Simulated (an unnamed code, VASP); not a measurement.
One calculation of MgSb, two programs

The input INCAR:

```
PREC     = Accurate       # precision mode
ENCUT    = 520            # plane-wave cutoff, eV
EDIFF    = 1E-7           # SCF threshold, eV
ISMEAR   = -1             # smearing method
SIGMA    = 0.05           # smearing width, eV
LREAL    = F              # projectors in reciprocal space
LASPH    = T              # aspherical terms in the spheres
NELM     = 100            # most SCF steps
ALGO     = Normal         # electronic algorithm
ISIF     = 2              # what is computed and relaxed
LWAVE    = F              # write WAVECAR
LCHARG   = F              # write CHGCAR
GGA      = PE             # functional
NBANDS   = 10             # bands
```

File KPOINTS:

```
regular mesh
0
Gamma
  8 8 6
```

File POSCAR:

```
MgSb
1.0
    3.6464140027      0.0000000000      0.0000000000
   -1.8232070014      3.1578871591      0.0000000000
    0.0000000000      0.0000000000      4.2794224886
Sb Mg
1 1
Direct
    0.6666666667      0.3333333333      0.5000000000
    0.0000000000      0.0000000000      0.0000000000
```

input.yaml

```yaml
crystal:
  lattice:
    - [3.6464140027, 0.0, 0.0]
    - [-1.8232070014, 3.1578871591, 0.0]
    - [0.0, 0.0, 4.2794224886]
  atoms:
    - { symbol: Sb, position: [0.6666666667, 0.3333333333, 0.5] }
    - { symbol: Mg, position: [0.0, 0.0, 0.0] }
hamiltonian:
  xc: pbe
  pseudopotentials: { kind: paw }
kpoints:
  mp_grid: { grid: [8, 8, 6] }
scf:
  occupations: { method: fermi_dirac, width: 0.05 }
output:
  forces: true
  stress: true
  eigenvalues: true
  write_density: true
  write_potential: true
  elf: true
  volumetric_format: npy
```

Change from the starting cell: volume scaled by 0.96.

Alike in both runs: task single point; functional PBE; k mesh 8 × 8 × 6; occupations fermi-dirac, width 0.05 eV; no spin polarisation.

|  | VASP | unnamed code |
| --- | --- | --- |
| version | VASP 6.6.1 | unnamed code |
| potentials or method | VASP PAW PBE potentials, release 64 (Sb, Mg) | unnamed-code PAW |
| plane-wave cutoff (eV) | 520 | 420 |
| valence electrons in the cell | 7 | 25 |

VASP gave:

- gap on the k mesh at the Fermi level (eV): none
- pressure (GPa): 1.8
- largest component of the traceless stress (GPa): 0.35

Question: Estimate the unnamed code's values.

Answer: gap on the k mesh at the Fermi level (eV): none; pressure (GPa): 1.8; largest component of the traceless stress (GPa): 0.33.

A gap of «none» marks a metal or a gap that the smearing closes. With one functional, cell and mesh, what is left measures potentials, basis and numerics. The two sets of potentials don't hold the same shells in valence.

Spin-orbit coupling is left out, which matters for the levels of Sb.

Cost of the runs:

- unnamed code: 2.2 s of wall time on 2 threads of an Arm Neoverse V1, started by `dft run input.yaml --threads 2 --pin off --max-ram 5120MiB --backend cpu --events-out ev --progress --plain --runs-dir out`.

Each run was timed once on a shared host, so it is rough. A run may also have computed things that aren't shown. The unnamed code was a development build. These times show the scale of the cost.
